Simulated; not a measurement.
## KBiF6, one structure, two calculations

Cell: a Materials Project structure (computed, not necessarily an observed phase), atoms as given.

```cif
data_KBiF6
_symmetry_space_group_name_H-M 'P-4c2'
_symmetry_Int_Tables_number 116
_cell_length_a 5.4513
_cell_length_b 5.4513
_cell_length_c 10.1264
_cell_angle_alpha 90.000
_cell_angle_beta 90.000
_cell_angle_gamma 90.000
loop_
_atom_site_label
_atom_site_type_symbol
_atom_site_symmetry_multiplicity
_atom_site_Wyckoff_symbol
_atom_site_fract_x
_atom_site_fract_y
_atom_site_fract_z
K K 2 d 0.5000 0.5000 0.5000
Bi Bi 2 a 0.0000 0.0000 0.2500
F5 F 4 f 0.7333 0.2667 0.2500
F9 F 8 j 0.1785 0.2016 0.3914
```

One atom of each set is listed.

First run. Computed with an electronic-structure code: DFT, PBE, plane waves and PAW, scalar-relativistic, 420 eV cutoff, Γ-centred 4×4×2 k-points, Fermi–Dirac smearing 0.02 eV.

```json
{"site": "K", "V_zz (10²¹ V/m²)": "0.28", "η": "0.00"}
{"site": "Bi", "V_zz (10²¹ V/m²)": "2.61", "η": "0.66"}
{"site": "F5", "V_zz (10²¹ V/m²)": "18.98", "η": "0.09"}
{"site": "F9", "V_zz (10²¹ V/m²)": "19.22", "η": "0.02"}
```

Second run. The same atoms and settings, except that the functional is r2SCAN and the cutoff is 500 eV.

Task: What does the second run give?

Result: 

| site | V_zz | η | change of V_zz |
| --- | --- | --- | --- |
| K | 0.37 | 0.00 | +0.09 |
| Bi | 2.44 | 0.73 | -0.17 |
| F5 | 19.08 | 0.09 | +0.10 |
| F9 | 19.32 | 0.02 | +0.10 |

The largest change of V_zz is on Bi, from 2.61 to 2.44. In per cent, |V_zz| changes by -6 on Bi, 0 to +1 on F (all sites that start above 0.5).

Spin–orbit coupling is left out, which by the program's warning shifts gradients at and beside heavy atoms such as Bi by some per cent, and by up to a factor of two.
For the first run: The largest force is 0.4 eV/Å, so the atoms aren't at the calculated equilibrium and relaxing them would move these values.
For the second run: At this cell the principal stresses reach 5 GPa in size with r2SCAN, which can matter for small gradients. The largest force is 0.9 eV/Å, so the atoms aren't at the calculated equilibrium and relaxing them would move these values.

Cost: of two timed runs behind this (inputs of 16 atoms), the shorter needed 26 s of wall time and the longer 52 s, on one thread of Arm Neoverse V2. Launch command: `dft run input.yaml --threads 1 --pin off --max-ram 2560MiB --backend cpu --events-out ev --progress --plain --runs-dir out`. The hosts were shared, and the program was a development build.
